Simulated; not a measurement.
Te3As2 (Kalgoorlieite):

```
CELL_PARAMETERS angstrom
7.17865 -2.00995 0.00000
7.17865 2.00995 0.00000
-0.88117 0.00000 9.66251
ATOMIC_POSITIONS crystal
Te 0.62560 0.62560 0.96450
Te 0.37440 0.37440 0.03550
Te 0.22230 0.22230 0.66100
Te 0.77770 0.77770 0.33900
Te 0.97110 0.97110 0.71320
Te 0.02890 0.02890 0.28680
As 0.38670 0.38670 0.55940
As 0.61330 0.61330 0.44060
As 0.79740 0.79740 0.85920
As 0.20260 0.20260 0.14080
```

The cell isn't the ideal one: strained by -2 %.

| Item | Value |
| --- | --- |
| Program | unnamed code |
| Task | relaxation of the atoms |
| Functional | PBE |
| Potentials or basis | built-in PAW |
| Cutoff | 420 eV (not typed: the program's choice for these potentials) |
| k mesh | 5 × 5 × 3 |
| Occupations | fermi-dirac, width 0.05 eV |
| Spin | no spin polarisation |

At the start: volume 27.88 Å³/atom.

Problem. Where does the relaxation end?

Solution. Over 6 steps the energy falls by 5.1 meV/atom; space group C2/m (No. 12, to 0.05 Å).

Step by step:
```tsv
step	energy change (eV)	largest force (eV/Å)
1	0.0000	0.3977
2	-0.0167	0.3405
3	-0.0474	0.0945
4	-0.0497	0.0542
5	-0.0508	0.0145
6	-0.0509	0.0037
```

Final structure:
```
Te As
1.0
     7.17865   -2.00995    0.00000
     7.17865    2.00995    0.00000
    -0.88117    0.00000    9.66251
Te As
6 4
Direct
  0.62368 0.62368 0.96109
  0.37632 0.37632 0.03891
  0.21944 0.21944 0.66064
  0.78056 0.78056 0.33936
  0.96919 0.96919 0.71126
  0.03081 0.03081 0.28874
  0.38368 0.38368 0.54952
  0.61632 0.61632 0.45048
  0.79998 0.79998 0.85918
  0.20002 0.20002 0.14082
```

Caveat: the thresholds are loose for stress.

Time and hardware: the PBE relaxation behind this (10 atoms in its input) took 2 min (wall time) on 4 threads of AMD EPYC 7571, with a peak memory of 1.2 GiB. Launch command: `dft run input.yaml --threads 4 --pin off --max-ram 11264MiB --backend cpu --events-out ev --progress --plain --runs-dir out`. The host was shared, so the time is rough. The program was a development build.
